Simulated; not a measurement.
# LiZn: computed properties

Method: DFT PBE, scalar-relativistic, plane waves, PAW.

Settings: cutoff 420 eV, Γ-centred mesh 12×12×12 on the computed 4-atom cell, Gaussian smearing of 0.10 eV; no spin polarisation.

The structure is relaxed at this level of theory with its symmetry kept. Whether it is the stable form of this composition wasn't checked.

It takes space group Fd-3m (No. 227, cubic). Conventional cell: a = 6.161 Å, b = 6.161 Å, c = 6.161 Å, α = 90.00°, β = 90.00°, γ = 90.00°. Li (site symmetry -43m) has 4 Li at 2.67 Å and 4 Zn at 2.67 Å as nearest neighbours. Zn (site symmetry -43m) is surrounded by 4 Li at 2.67 Å and 4 Zn at 2.67 Å.

- Volume per atom: 14.61 Å³
- Formation energy from the elements' standard states (uncorrected): -0.219 eV/atom
- Kohn–Sham band gap: none (metal)
- Density of states at the Fermi level: 1.26 states/eV per cell
- Bader charges (e): Li (2 in the cell) 0.82, Zn (2 in the cell) -0.82

Cost: 1 run of about 0.78 core-minutes, on Intel Xeon Platinum 8375C (Ice Lake) (shared hosts).